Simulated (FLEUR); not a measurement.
# GeSe (Pnma) in FLEUR: further runs

The runs below take GeSe through equation of state, with PW91.

Program: FLEUR MaX-R8.1 (later development tree). These are calculated values, not measurements. Logs are shortened: lines on timing, memory, paths and dates and some standing lists are left out, and cuts for length are marked.

### Step 1. The crystal as given

It takes space group Pnma (No. 62, orthorhombic). Conventional cell: a = 10.790 Å, b = 3.820 Å, c = 4.380 Å, α = 90.00°, β = 90.00°, γ = 90.00°. Se (site symmetry m) has 3 Ge at 2.54 to 2.58 Å as nearest neighbours. Ge (site symmetry m) is surrounded by 3 Se at 2.54 to 2.58 Å.

### Step 2. Equation of state, PW91, 21.21 Å³/atom (volume scaled by 0.94)

Input file inp.xml:

```xml
<?xml version="1.0" encoding="UTF-8" standalone="no"?>
<fleurInput fleurInputVersion="0.39">
   <comment>
      GeSe                                                                                                
   </comment>
   <calculationSetup>
      <cutoffs Kmax="3.86" Gmax="12.0" GmaxXC="12.0" numbands="0"/>
      <scfLoop itmax="60" minDistance="0.00001" maxIterBroyd="15" imix="Anderson" alpha="0.05" precondParam="0.0" spinf="2.0" sdNocoIR="T"/>
      <coreElectrons ctail="T" frcor="F" kcrel="0" coretail_lmax="0"/>
      <xcFunctional name="pw91" relativisticCorrections="F"/>
      <magnetism jspins="1"/>
      <soc l_soc="F" theta="0.0" phi="0.0" spav="F"/>
      <expertModes spex="0" secvar="F"/>
      <geometryOptimization l_f="F" forcealpha="1.0" forcemix="BFGS" epsdisp="0.00001" epsforce="0.00001"/>
      <ldaU l_linMix="F" mixParam="0.05" spinf="1.0"/>
   </calculationSetup>
   <cell>
      <bzIntegration valenceElectrons="152.0" mode="hist" fermiSmearingEnergy="0.00183747">
         <kPointListSelection listName="default-1"/>
         <!-- k-points included here -->
         <xi:include xmlns:xi="http://www.w3.org/2001/XInclude" href="kpts.xml"> </xi:include>
      </bzIntegration>
      <!-- symmetry operations included here -->
      <xi:include xmlns:xi="http://www.w3.org/2001/XInclude" href="sym.xml"> </xi:include>
      <bulkLattice scale="0.9795861087">
         <bravaisMatrix>
            <row-1>   20.3901448844339974     0.0000000000000000     0.0000000000000000</row-1>
            <row-2>    0.0000000000000000     7.2187537959719990     0.0000000000000000</row-2>
            <row-3>    0.0000000000000000     0.0000000000000000     8.2770004257479997</row-3>
         </bravaisMatrix>
      </bulkLattice>
[... 23 lines left out ...]
            <stateOccupation state="(4p1/2)" spinUp="0.333333" spinDown="0.333333"/>
            <stateOccupation state="(4p3/2)" spinUp="0.666667" spinDown="0.666667"/>
         </electronConfig>
         <energyParameters s="4" p="4" d="3" f="4"/>
         <lo type="SCLO" l="0" n="3" eDeriv="0"/>
         <lo type="SCLO" l="1" n="3" eDeriv="0"/>
         <lo type="SCLO" l="1" n="3" eDeriv="1"/>
         <lo type="HELO" l="2" n="4" eDeriv="0"/>
         <lo type="HELO" l="2" n="4" eDeriv="1"/>
         <lo type="SCLO" l="3" n="4" eDeriv="2"/>
      </species>
   </atomSpecies>
   <atomGroups>
      <atomGroup species="Selenium (Se)">
         <relPos label="                   1">.1480000000 1.000/4.000 -.4970000000</relPos>
         <relPos label="                   2">-.3520000000 1.000/4.000 -.0030000000</relPos>
         <relPos label="                   3">.3520000000 -1.000/4.000 .0030000000</relPos>
         <relPos label="                   4">-.1480000000 -1.000/4.000 .4970000000</relPos>
         <force calculate="T" relaxXYZ="TTT"/>
      </atomGroup>
      <atomGroup species="Germanium (Ge)">
         <relPos label="                   5">-.1210000000 1.000/4.000 .1060000000</relPos>
         <relPos label="                   6">.3790000000 1.000/4.000 .3940000000</relPos>
         <relPos label="                   7">-.3790000000 -1.000/4.000 -.3940000000</relPos>
         <relPos label="                   8">.1210000000 -1.000/4.000 -.1060000000</relPos>
         <force calculate="T" relaxXYZ="TTT"/>
      </atomGroup>
   </atomGroups>
   <output dos="F" band="F" slice="F">
      <checks vchk="F" cdinf="F"/>
      <bandDOS minEnergy="-.5*Htr" maxEnergy="0.5*Htr" sigma="0.015" storeEVData="T"/>
      <vacuumDOS vacdos="F" integ="F" star="F" nstars="0" locx1="0.0" locy1="0.0" locx2="0.0" locy2="0.0" nstm="0" tworkf="0.0"/>
      <unfoldingBand unfoldBand="F" supercellX="1" supercellY="1" supercellZ="1"/>
      <plotting iplot="0" polar="F">
         <plot TwoD="T" vec1="  1.0  0.0  0.0" vec2="  0.0  1.0  0.0" vec3="  0.0  0.0  1.0" zero="  0.0  0.0  0.0" file="plot"/>
      </plotting>
      <chargeDensitySlicing numkpt="0" minEigenval="0.0" maxEigenval="0.0" nnne="0" pallst="F"/>
      <specialOutput eonly="F"/>
      <moessbauerParams electricFieldGradient="T" isomerShift="T" coreHyperfine="T" valenceHyperfine="T"/>
      <magneticCircularDichroism mcd="F" energyLo="-10.0" energyUp="0.0"/>
   </output>
  <!-- We include the file relax.xml here to enable relaxations (see documentation) -->
  <xi:include xmlns:xi="http://www.w3.org/2001/XInclude" href="relax.xml"> <xi:fallback/> </xi:include>
</fleurInput>
```

Potentials or basis: all-electron, FLAPW.

Command:

```console
> inpgen -f crystal.txt -profile fastHighL
> # inp.xml edited to the form shown
> fleur_MPI
```

Standard output:

```text
Welcome to FLEUR        (www.flapw.de)
      MaX-Release 8.1          (www.max-centre.eu)

 ========== k-point set info ==========
 Selected k-point list: default-1
 k-point list type: mesh
 3 x 7 x 6
 Number of k points: 32

 ------------Calculation Setup---------------------------
 Number of MPI-tasks      :            1
 Number of PE/node        :            1
 Number of OMP-threads    :            1
 Most efficient MPI parallelization for:
           1           2           4           8          16          32
 Additional eigenvalue parallelization possible
 Number of basis functions:         1464
 Approximate size of matrices (H+S) per k-point:         0.032 GB
 --------------------------------------------------------
 Iteration:     1   Distance:       5.23828167 me/bohr^3
 Iteration:     2   Distance:       4.79949176 me/bohr^3
 Iteration:     3   Distance:       2.62268161 me/bohr^3
 Iteration:     4   Distance:       0.76121866 me/bohr^3
 Iteration:     5   Distance:       0.54527525 me/bohr^3
 Iteration:     6   Distance:       0.10806135 me/bohr^3
 Iteration:     7   Distance:       0.08975238 me/bohr^3
 Iteration:     8   Distance:       0.03623751 me/bohr^3
 Iteration:     9   Distance:       0.01134193 me/bohr^3
 Iteration:    10   Distance:       0.00891271 me/bohr^3
 Iteration:    11   Distance:       0.00262413 me/bohr^3
 Iteration:    12   Distance:       0.00083024 me/bohr^3
 Iteration:    13   Distance:       0.00035468 me/bohr^3
 Iteration:    14   Distance:       0.00015244 me/bohr^3
 Iteration:    15   Distance:       0.00004259 me/bohr^3
 Iteration:    16   Distance:       0.00003818 me/bohr^3
 Iteration:    17   Distance:       0.00002134 me/bohr^3
 Iteration:    18   Distance:       0.00000658 me/bohr^3

 ********************************************************************
 Run finished successfully
 Stop message:
   all done
 ********************************************************************
```

Wall time 8.9 min (1 thread of Arm Neoverse V2, shared host); peak memory 0.19 GiB.

Results:

| Quantity | Value |
| --- | --- |
| Free energy | -493105.5680 eV |
| Band gap on the k mesh | 0.50 eV, indirect (least direct gap 0.62 eV) |
| Valence electrons inside the program's atomic spheres | Se 13.78; Ge 19.83 (radii Se 2.15, Ge 2.15 bohr) |

Caveat: an odd mesh through Γ misses points on the zone boundary, where band edges often lie.

### Step 3. Equation of state, PW91, 21.66 Å³/atom (volume scaled by 0.96)

Changes to inp.xml since step 2:

```diff
@@ -24,3 +24,3 @@
       <xi:include xmlns:xi="http://www.w3.org/2001/XInclude" href="sym.xml"> </xi:include>
-      <bulkLattice scale="0.9795861087">
+      <bulkLattice scale="0.9864848297">
          <bravaisMatrix>
```

Potentials or basis: all-electron, FLAPW.

Command:

```console
> inpgen -f crystal.txt -profile fastHighL
> # inp.xml edited to the form shown
> fleur_MPI
```

Wall time 9 min (1 thread of Arm Neoverse V2, shared host); peak memory 0.19 GiB.

Results (log left out):

```yaml
Free_energy: -493105.7254 eV
Band_gap_on_the_k_mesh: 0.55 eV, indirect (least direct gap 0.66 eV)
Valence_electrons_inside_the_program's_atomic_spheres: Se 13.76; Ge 19.82 (radii Se 2.15, Ge 2.15 bohr)
```

Caveat: an odd mesh through Γ misses points on the zone boundary, where band edges often lie.

### Step 4. Equation of state, PW91, 22.57 Å³/atom

Changes to inp.xml since step 3:

```diff
@@ -24,3 +24,3 @@
       <xi:include xmlns:xi="http://www.w3.org/2001/XInclude" href="sym.xml"> </xi:include>
-      <bulkLattice scale="0.9864848297">
+      <bulkLattice scale="1.0000000000">
          <bravaisMatrix>
```

Command:

```console
> inpgen -f crystal.txt -profile fastHighL
> # inp.xml edited to the form shown
> fleur_MPI
```

It took 10 min on 1 thread of Arm Neoverse V2, shared host; peak memory 0.2 GiB.

It converged, with:

```
Free energy                                           : -493105.9313 eV
Band gap on the k mesh                                : 0.65 eV, indirect (least direct gap 0.74 eV)
Valence electrons inside the program's atomic spheres : Se 13.74; Ge 19.79 (radii Se 2.15, Ge 2.15 bohr)
```

Caveat: an odd mesh through Γ misses points on the zone boundary, where band edges often lie.

### Step 5. Equation of state, PW91, 23.47 Å³/atom (volume scaled by 1.04)

Changes to inp.xml since step 4:

```diff
@@ -24,3 +24,3 @@
       <xi:include xmlns:xi="http://www.w3.org/2001/XInclude" href="sym.xml"> </xi:include>
-      <bulkLattice scale="1.0000000000">
+      <bulkLattice scale="1.0131594038">
          <bravaisMatrix>
```

Command:

```console
> inpgen -f crystal.txt -profile fastHighL
> # inp.xml edited to the form shown
> fleur_MPI
```

Run time: 12 min. Hardware: 1 thread of Arm Neoverse V2, shared host; peak memory 0.21 GiB.

It converged, with:

```yaml
Free_energy: -493106.0129 eV
Band_gap_on_the_k_mesh: 0.73 eV, indirect (least direct gap 0.82 eV)
Valence_electrons_inside_the_program's_atomic_spheres: Se 13.72; Ge 19.77 (radii Se 2.15, Ge 2.15 bohr)
```

Caveat: an odd mesh through Γ misses points on the zone boundary, where band edges often lie.
